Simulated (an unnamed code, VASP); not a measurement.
One calculation of Na2S, two programs

The input INCAR:

```
ALGO = Fast
DIPOL = 0.5 0.5 0.500
EDIFF = 1E-6
EFIELD = -0.1
ENCUT = 520
GGA = PS
IDIPOL = 3
ISIF = 2
ISMEAR = 0
LASPH = T
LCHARG = T
LDIPOL = T
LELF = T
LREAL = F
LVACPOTAV = T
LVHAR = T
LWAVE = F
NBANDS = 40
NELM = 100
PREC = Accurate
SIGMA = 0.05
```

Contents of KPOINTS:

```
k-points
0
Gamma
  6 6 1
```

The input POSCAR:

```
Na2S
1.0
    4.5973401938      0.0000000000      0.0000000000
   -2.2986700969      3.9814133977      0.0000000000
    0.0000000000      0.0000000000     24.3842813740
Na S
6 3
Direct
    0.0000000000      0.0000000000      0.3075751910
    0.3333333333      0.6666666667      0.3845451146
    0.6666666667      0.3333333333      0.4615150382
    0.0000000000      0.0000000000      0.5384849618
    0.3333333333      0.6666666667      0.6154548854
    0.6666666667      0.3333333333      0.6924248090
    0.6666666667      0.3333333333      0.3460601528
    0.3333333333      0.6666666667      0.5000000000
    0.0000000000      0.0000000000      0.6539398472
```

Input for the unnamed code:

```yaml
crystal:
  lattice:
    - [4.5973401938, 0.0, 0.0]
    - [-2.2986700969, 3.9814133977, 0.0]
    - [0.0, 0.0, 24.384281374]
  atoms:
    - { symbol: Na, position: [0.0, 0.0, 0.307575191] }
    - { symbol: S, position: [0.6666666667, 0.3333333333, 0.3460601528] }
    - { symbol: Na, position: [0.3333333333, 0.6666666667, 0.3845451146] }
    - { symbol: Na, position: [0.6666666667, 0.3333333333, 0.4615150382] }
    - { symbol: S, position: [0.3333333333, 0.6666666667, 0.5] }
    - { symbol: Na, position: [0.0, 0.0, 0.5384849618] }
    - { symbol: Na, position: [0.3333333333, 0.6666666667, 0.6154548854] }
    - { symbol: S, position: [0.0, 0.0, 0.6539398472] }
    - { symbol: Na, position: [0.6666666667, 0.3333333333, 0.692424809] }
basis:
  ecutwfc: 420
kpoints:
  mp_grid: { grid: [6, 6, 1] }
hamiltonian:
  xc: pbesol
scf:
  occupations: { method: gaussian, width: 0.05 }
  max_iter: 55
output:
  forces: true
  stress: true
  eigenvalues: true
efield:
  axis: 3
  dipole_correction: true
  ramp_width: 0.04
  amplitude: 0.1
```

Alike in both runs: task single point; functional PBEsol; k mesh 6 × 6 × 1; occupations gaussian, width 0.05 eV; no spin polarisation.

|  | VASP | unnamed code |
| --- | --- | --- |
| version | VASP 6.6.1 | unnamed code |
| potentials or method | VASP PAW PBE potentials, release 64 (Na_pv, S) | scalar-relativistic, plane waves, PAW |
| plane-wave cutoff (eV) | 520 | 420 |
| valence electrons in the cell | 60 | 72 |

VASP gave:

```
gap on the k mesh at the Fermi level (eV) : 2.16
least direct gap on the mesh (eV)         : 2.16
rms of the force components (eV/Å)        : 0.078
```

Problem. Estimate the unnamed code's values.

Solution. gap on the k mesh at the Fermi level (eV): 2.17; least direct gap on the mesh (eV): 2.17; rms of the force components (eV/Å): 0.078.

The two sets of potentials don't hold the same shells in valence.

Caveats: the PAW data sets were made with another functional, which shifts forces and pressure a little (VASP). As with any semilocal functional, this PBEsol gap is likely too small.

Run times:

|  | unnamed code | VASP |
| --- | --- | --- |
| wall time | 17 s | not given |
| run on | 1 thread | 1 core |
| processor | not recorded | Intel Xeon 6975P-C (Granite Rapids) |
| launch command | `dft run input.yaml --threads 1 --pin off --max-ram 3072MiB --backend cpu --events-out ev --progress --plain --runs-dir out` | `mpirun -np 1 vasp_std > vasp.out` |

Each run was timed once on a shared host, so it is rough. A run may also have computed things that aren't shown. The unnamed code was a development build.
